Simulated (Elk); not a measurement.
# Find the missing element

Cell vectors (Å):

```
 2.9789  0.0000  0.0000
-1.4894  2.5798  0.0000
 0.0000  0.0000  5.6177
```

| atom | a | b | c |
| --- | --- | --- | --- |
| X | 0.3333 | 0.6667 | 0.2500 |
| X | 0.6667 | 0.3333 | 0.7500 |

Method: LDA, all-electron APW+lo in Elk 11.2.3 with local patches, scalar-relativistic. k mesh 20×20×8, line width of 0.136 eV, RKmax 7.5.

Independent-particle optical response of a crystal from Kohn-Sham bands on the k mesh, Lorentzian lines, Drude term, no local fields or excitons; Cartesian axes as in the cell vectors.

| Property | Result |
| --- | --- |
| Line width | 0.1361 eV |
| Further gaussian width | 0.3 eV |

```tsv
photon energy (eV)	dielectric imag xx
0.8	87
1.6	45.28
2.4	10.19
3.2	3.74
4	1.7
4.8	0.78
5.6	0.58
6.4	0.38
7.2	0.26
8	0.35
8.8	0.73
9.6	0.97
10.4	1.1
11.2	1.08
12	0.92
12.8	0.83
13.6	0.81
14.4	0.81
15.2	0.88
16	0.96
16.8	1.06
17.6	0.93
18.4	0.75
19.2	0.62
20	0.53
20.8	0.52
21.6	0.68
22.4	0.91
23.2	0.94
24	0.8
24.8	0.69
```

Question: All X atoms are one element. Which one was computed?

Answer: Cd; the crystal is Cd (P6_3/mmc).

Known limits: filled d bands lie too high at this level, so their transitions start too early; this read-out of Elk was held against a second program or published values on a few crystals only; spectra summed at the mesh points alone.

A run of the Elk calculation behind this (2 atoms in its input) took 25 s (wall time) on one thread of AMD EPYC 9R14 (Zen 4). Command: `OMP_NUM_THREADS=1 elk`. The host was shared with other jobs.
